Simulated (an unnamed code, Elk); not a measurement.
Where the states of YSe lie

```yaml
crystal:
  lattice:
    - [0.00000, 2.87500, 2.87500]
    - [2.87500, 0.00000, 2.87500]
    - [2.87500, 2.87500, 0.00000]
  atoms:
    - { symbol: Y, position: [0.00000, 0.00000, 0.00000] }
    - { symbol: Se, position: [0.50000, 0.50000, 0.50000] }
```

The cell is COD entry 1527462, as deposited and not checked against the literature; nothing was relaxed.

Spin polarisation is left out, and whether a magnetic state lies lower isn't shown here.

These are results of Elk 11.2.3 with local patches, DFT, TB-mBJ exchange potential with LDA correlation, all-electron APW+lo, Dirac cores, scalar-relativistic bands, not measurements.

Numerical set-up: a Γ-centred 8×8×8 k mesh, Fermi–Dirac smearing of 0.0136 eV, R·Kmax = 8 on the mean sphere radius, lmax = 10, no spin polarisation; the unnamed code's LAPW agrees with Elk's plain run of this crystal in finding no gap (where the two part, Elk's levels and gaps are left out).

States per eV and cell, averaged over 0.6 eV, from -7.3 to 6.4 eV, with energies (bin centres) from the Fermi level; empty bins are left out. The partial columns, the largest 5 alone, are parts inside the muffin-tin spheres by angular momentum, or the part between the spheres (interstitial), summed over atoms of an element.

```json
{"E (eV)": "-7.1", "total": "0.06", "interstitial": "0.03", "Y d": "0.00", "Se p": "0.02", "Se d": "0.00", "Y p": "0.00"}
{"E (eV)": "-6.5", "total": "1.04", "interstitial": "0.48", "Y d": "0.05", "Se p": "0.45", "Se d": "0.00", "Y p": "0.01"}
{"E (eV)": "-5.9", "total": "1.87", "interstitial": "0.83", "Y d": "0.08", "Se p": "0.84", "Se d": "0.00", "Y p": "0.04"}
{"E (eV)": "-5.3", "total": "2.28", "interstitial": "0.87", "Y d": "0.18", "Se p": "1.14", "Se d": "0.00", "Y p": "0.06"}
{"E (eV)": "-4.8", "total": "3.80", "interstitial": "1.35", "Y d": "0.33", "Se p": "2.00", "Se d": "0.01", "Y p": "0.08"}
{"E (eV)": "-4.2", "total": "1.18", "interstitial": "0.40", "Y d": "0.07", "Se p": "0.67", "Se d": "0.00", "Y p": "0.03"}
{"E (eV)": "-3.6", "total": "0.14", "interstitial": "0.04", "Y d": "0.01", "Se p": "0.09", "Se d": "0.00", "Y p": "0.00"}
{"E (eV)": "-1.9", "total": "0.05", "interstitial": "0.03", "Y d": "0.02", "Se p": "0.00", "Se d": "0.00", "Y p": "0.00"}
{"E (eV)": "-1.3", "total": "0.29", "interstitial": "0.15", "Y d": "0.11", "Se p": "0.01", "Se d": "0.02", "Y p": "0.00"}
{"E (eV)": "-0.7", "total": "0.57", "interstitial": "0.28", "Y d": "0.22", "Se p": "0.03", "Se d": "0.03", "Y p": "0.00"}
{"E (eV)": "-0.1", "total": "1.02", "interstitial": "0.47", "Y d": "0.41", "Se p": "0.06", "Se d": "0.05", "Y p": "0.00"}
{"E (eV)": "0.5", "total": "1.42", "interstitial": "0.61", "Y d": "0.63", "Se p": "0.07", "Se d": "0.07", "Y p": "0.00"}
{"E (eV)": "1.0", "total": "1.52", "interstitial": "0.58", "Y d": "0.76", "Se p": "0.05", "Se d": "0.08", "Y p": "0.01"}
{"E (eV)": "1.6", "total": "2.82", "interstitial": "0.90", "Y d": "1.59", "Se p": "0.10", "Se d": "0.13", "Y p": "0.01"}
{"E (eV)": "2.2", "total": "3.33", "interstitial": "0.98", "Y d": "1.96", "Se p": "0.14", "Se d": "0.11", "Y p": "0.01"}
{"E (eV)": "2.8", "total": "3.55", "interstitial": "0.99", "Y d": "2.08", "Se p": "0.17", "Se d": "0.11", "Y p": "0.04"}
{"E (eV)": "3.3", "total": "1.97", "interstitial": "0.66", "Y d": "0.92", "Se p": "0.11", "Se d": "0.08", "Y p": "0.05"}
{"E (eV)": "3.9", "total": "1.23", "interstitial": "0.46", "Y d": "0.44", "Se p": "0.11", "Se d": "0.08", "Y p": "0.05"}
{"E (eV)": "4.5", "total": "0.74", "interstitial": "0.28", "Y d": "0.21", "Se p": "0.08", "Se d": "0.06", "Y p": "0.03"}
{"E (eV)": "5.1", "total": "1.69", "interstitial": "0.63", "Y d": "0.55", "Se p": "0.19", "Se d": "0.13", "Y p": "0.07"}
{"E (eV)": "5.7", "total": "0.56", "interstitial": "0.21", "Y d": "0.18", "Se p": "0.06", "Se d": "0.04", "Y p": "0.03"}
{"E (eV)": "6.2", "total": "0.82", "interstitial": "0.38", "Y d": "0.14", "Se p": "0.10", "Se d": "0.10", "Y p": "0.05"}
```

Task: Which of the resolved shells contributes most within 0.3 eV of the Fermi level?

Result: Y d, with 42 % of all states there; Se p follows with 6 %.

Wall time with 2 atoms in the input: unnamed code, 13 s, on one thread (processor not recorded). The unnamed code was a development build.
